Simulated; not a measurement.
## Where the states of CuRhO2 lie

```cif
data_structure
_symmetry_space_group_name_H-M 'R-3m:H'
_symmetry_Int_Tables_number 166
_cell_length_a 3.0750
_cell_length_b 3.0750
_cell_length_c 17.1650
_cell_angle_alpha 90.000
_cell_angle_beta 90.000
_cell_angle_gamma 120.000
_cell_volume 140.56
loop_
_atom_site_label
_atom_site_type_symbol
_atom_site_symmetry_multiplicity
_atom_site_Wyckoff_symbol
_atom_site_fract_x
_atom_site_fract_y
_atom_site_fract_z
_atom_site_occupancy
Cu1 Cu 3 a 0.00000 0.00000 0.00000 1
Rh1 Rh 3 b 0.33333 0.66667 0.16667 1
O1 O 6 c 0.00000 0.00000 0.11100 1
```

The runs use the primitive cell with vectors (1.538, 0.888, 5.722), (-1.538, 0.888, 5.722), (0.000, -1.775, 5.722) Å, to which the k mesh refers.

It takes space group R-3m (No. 166, trigonal). The conventional cell has a = 3.075 Å, b = 3.075 Å, c = 17.165 Å, α = 90.00°, β = 90.00°, γ = 120.00°. Cu (site symmetry -3m) has 2 O at 1.91 Å as nearest neighbours. Rh (site symmetry -3m) has 6 O at 2.02 Å as nearest neighbours. O (site symmetry 3m) is surrounded by 1 Cu at 1.91 Å and 3 Rh at 2.02 Å.

The geometry is COD entry 1008162, unchecked; take it as a test cell.

Theory: DFT, PBE, all-electron LAPW, scalar-relativistic.

Numerical set-up: a Γ-centred 14×14×14 k mesh, Fermi–Dirac smearing of 0.05 eV, basis error target 1 meV/atom, no spin polarisation.

States per eV and cell, averaged over 0.6 eV, from -8.2 to 6.6 eV, with energies (bin centres) from the valence-band top; empty bins are left out. The partial columns, the largest 4 alone, are projections on Löwdin-orthogonalised atomic shells (those that the program's projection atoms carry: the occupied ones and, for some elements, an empty d or f shell; other empty shells have no column), summed over atoms of an element. Weights on diffuse s and p shells depend on that basis and aren't pure angular character.

```csv
E (eV),total,O 2p,Cu 3d,Rh 4d,Cu 4s
-8.0,0.65,0.40,0.03,0.16,0.04
-7.4,3.10,1.94,0.11,0.85,0.11
-6.8,4.01,2.63,0.14,1.11,0.03
-6.2,2.60,1.69,0.16,0.64,0.05
-5.6,2.83,2.06,0.11,0.47,0.03
-5.0,1.79,1.32,0.11,0.26,0.03
-4.4,3.81,3.03,0.39,0.27,0.02
-3.8,1.17,0.93,0.14,0.07,0.01
-3.2,0.58,0.08,0.32,0.03,0.15
-2.6,2.25,0.07,1.78,0.18,0.21
-2.0,9.40,0.27,7.77,1.21,0.09
-1.4,5.79,0.43,3.77,1.48,0.06
-0.8,5.72,0.81,0.82,3.82,0.18
-0.2,2.95,0.63,0.39,1.69,0.17
1.0,0.59,0.08,0.06,0.25,0.08
1.6,1.75,0.35,0.15,0.71,0.22
2.2,2.51,0.73,0.10,1.24,0.13
2.8,2.82,1.03,0.07,1.24,0.11
3.4,2.01,0.55,0.11,0.43,0.35
4.0,0.27,0.03,0.00,0.02,0.02
4.6,0.04,0.00,0.00,0.00,0.00
5.2,0.10,0.01,0.00,0.00,0.02
5.8,0.82,0.07,0.02,0.01,0.30
6.4,0.66,0.05,0.01,0.01,0.14
```

(1) Which of the resolved shells contributes most in the top eV of the valence band?

(2) Where is the centre of the filled Cu 3d states between -14 eV and the top of the filled states?

## Answers

(1) Rh 4d, with 64 % of all states there; O 2p follows with 17 %.

(2) -2.07 eV from the valence-band top.

The run behind this (4 atoms in its input) took 7.7 min of wall time on one thread of Arm Neoverse V1. Launch command: `dft run input.yaml --threads 1 --pin off --max-ram 3072MiB --backend cpu --events-out ev --progress --plain --runs-dir out`. The host was shared, so the time is rough. The program was a development build.
